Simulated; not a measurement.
# Germanium, diamond under RPBE: from relaxation to bulk modulus

What does RPBE give for germanium in the diamond structure? We relax it, solve it on a dense k-mesh, switch on spin-orbit coupling, then scale the cell to 7 volumes from 88 to 112 % of the relaxed one and try a fit of the equation of state. The k-meshes are 5×5×5 for the relaxation; 9×9×9 for the dense run; 7×7×7 for spin-orbit coupling; 9×9×9 for the volumes. The starting cell is the deposited one, from the Crystallography Open Database.

Program: an electronic-structure code. Level of theory: DFT RPBE, plane waves (420 eV) with PAW, scalar-relativistic; the PAW data stem from PBE, with regenerated cores. These are calculated values, not measurements.

## 1. The starting structure

Symmetry: Fd-3m, No. 227, cubic system. The conventional cell has a = 5.657 Å, b = 5.657 Å, c = 5.657 Å, α = 90.00°, β = 90.00°, γ = 90.00°. Ge (site symmetry -43m) is surrounded by 4 Ge at 2.45 Å.

Structure file:

```
CELL_PARAMETERS angstrom
0.00000 2.82868 2.82868
2.82868 0.00000 2.82868
2.82868 2.82868 0.00000
ATOMIC_POSITIONS crystal
Ge 0.50000 0.50000 0.50000
Ge 0.75000 0.75000 0.75000
```

## 2. Relaxation of the cell

input.yaml

```yaml
crystal:
  lattice:
    - [0.0, 2.82868, 2.82868]
    - [2.82868, 0.0, 2.82868]
    - [2.82868, 2.82868, 0.0]
  atoms:
    - { symbol: Ge, position: [0.5, 0.5, 0.5] }
    - { symbol: Ge, position: [0.75, 0.75, 0.75] }
hamiltonian:
  xc: rpbe
  pseudopotentials:
    kind: paw
    paw:
      Ge: "pseudopotentials/Ge.paw"
basis:
  ecutwfc: 420
  fft_grid_basis: typed
kpoints:
  mp_grid: { grid: [5, 5, 5], shift: [0, 0, 0] }
magnetization:
  spin_polarized: false
scf:
  occupations: { method: fermi_dirac, width: 0.05 }
relax:
  max_steps: 60
  f_tol: 0.01
  cell: {}
```

Further steps of the session: The energy on a finer k-mesh; With spin-orbit coupling; Equation of state: 88 %; Equation of state: 92 %; Equation of state: 96 %; Equation of state: 100 %; Equation of state: 104 %; Equation of state: 108 %; Equation of state: 112 %.

Before running it: what results should come out? Wanted: space group; conventional cell; volume; shortest distance; gap on the mesh; V₀, B₀, B₀′.

The runs gave:

| quantity | value |
| --- | --- |
| space group (spins left aside) | Fd-3m (No. 227) |
| conventional cell | a = 5.826 Å |
| volume | 24.724 Å³/atom |
| shortest distance | 2.523 Å |
| against the deposited volume | +9.2 % (22.633 Å³/atom) |
| gap on the mesh | none (levels filled in part) |
| V₀, B₀, B₀′ | 24.592 Å³/atom, 54 GPa, 4.9 |

Against experiment, RPBE misses the volume by +9.2 %. Cells that are too large are usual for this functional. No gap shows: it is a metal or semimetal at this level. The total energy of the spin-orbit run (on a coarser mesh) lies -92 meV/atom from the scalar one; mesh and treatment of the core enter this figure, so it is no spin-orbit energy. The fitted modulus is 54 GPa. The compound has a measured gap of 0.807 eV (direct; 300 K; “Electronic and optical properties of SixGe1-x-ySny alloys lattice-matched to Ge”, 2021, arxiv:2109.02782); a metallic result here is the functional's error, not the solid's nature.

**Sources of the measured values.**

The values are for bulk germanium in the cubic diamond structure (Fd-3m); all but the Raman line are taken from reference works and serve as general guides rather than fine tests. The room-temperature lattice constant is 0.5658 nm [5] and the density at 298 K is 5.3234 g/cm³ [6]; the two agree to within 0.1%. At room temperature the linear thermal expansion coefficient is 5.8 × 10⁻⁶ /K and the specific heat is 0.31 J/(g K) [7]. The room-temperature elastic constants are C11 = 1.289, C12 = 0.483 and C44 = 0.671, in units of 10¹² dyn/cm² [3]. Coherent inelastic neutron scattering at room temperature puts the zone-centre optical phonon at 9.02 ± 0.02 THz [1]. Micro-Raman scattering with 488 nm excitation gives 301 cm⁻¹ for the same mode in a bulk reference sample [8], which agrees within the neutron uncertainty. At X the neutron frequencies are 2.38 ± 0.02 THz (TA), 7.14 ± 0.02 THz (the degenerate LA/LO mode) and 8.17 ± 0.03 THz (TO) [1]. At L they are 1.87 ± 0.02 THz (TA), 6.63 ± 0.04 THz (LA), 7.27 ± 0.02 THz (the optical mode of L1 symmetry) and 8.55 ± 0.03 THz (TO) [1].

The fundamental gap is indirect, from Γ8 to L6, and magnetotransmission at 1.5 K gives 0.744 ± 0.001 eV [4]. The 1S indirect exciton, measured at 2.1 and 5.1 K, lies at 0.74046 ± 0.00003 eV [4], lower by the exciton binding energy of roughly 4 meV, so it is not itself the band gap. The direct gap at Γ, from magnetoabsorption, is 0.898 ± 0.001 eV at 1.5 K and 0.805 ± 0.001 eV at 293 K [4], a fall of 0.093 eV on warming. Electroreflectance at 10 K gives a valence-band spin-orbit splitting of 0.297 eV [4]. A static calculation without spin-orbit coupling misses the rise of the valence-band top by a third of this splitting, about 0.1 eV, as well as the zero-point lowering of the gaps, and both omissions make its gaps larger. The pressure coefficients are 5 × 10⁻⁶ eV cm²/kgf for the indirect gap and 12 × 10⁻⁶ eV cm²/kgf for the direct gap [9], or about 0.05 and 0.12 eV/GPa. The static dielectric constant at room temperature is 16.0 [7].

Cyclotron and magnetophonon resonance over 30–100 K give electron masses at the L minimum of 0.0807 ± 0.0008 m0 (transverse) and 1.57 ± 0.03 m0 (longitudinal) [2]. At 30 K the electron mass at Γ is 0.0380 ± 0.0005 m0 from piezomagnetoreflectance, and the split-off hole mass is 0.095 ± 0.007 m0 from piezomagnetoabsorption [2]. Cyclotron resonance at 4 K, with the field along [100], [110] and [111] in turn, gives heavy-hole masses of 0.284 ± 0.001, 0.352 ± 0.004 and 0.376 ± 0.001 m0, and light-hole masses of 0.0438 ± 0.0003, 0.0430 ± 0.0003 and 0.0426 ± 0.0002 m0 [2]. These hole masses describe orbits around the field direction, not the band curvature along it.

Sources

[1] a printed reference work, on heat capacities and phonon frequencies of group IV semiconductors
[2] a printed reference work, on effective masses and transport in group IV semiconductors
[3] a printed reference work, on silicon and semiconductor properties for mechanical sensors
[4] a printed reference work, on band gaps and excitons of Group IV semiconductors
[5] a printed reference work, on introduction to compound semiconductors and their properties
[6] a printed reference work, on unit conversions and silicon and germanium properties
[7] a printed reference work, on semiconductor property tables for germanium, silicon, gallium arsenide
[8] "Defect-free high Sn-content GeSn on insulator grown by rapid melting growth" (2016, doi:10.1038/srep38386)
[9] a printed reference work, on pressure dependence of semiconductor energy gaps

“Electronic and optical properties of SixGe1-x-ySny alloys lattice-matched to Ge”, 2021, arxiv:2109.02782 reports, for a bulk crystal of Ge at 300 K: band gap 0.807 eV (direct).

Cost: 10 timed runs behind this (inputs of 2 atoms) needed 0.93 to 2.3 s of wall time each (median 1.1 s), on 4 threads (processor not recorded). Of these: RPBE equation of state (7 runs), 1 to 1.1 s each; RPBE relaxation, 2.1 s. This isn't a like-for-like benchmark. The program was a development build.
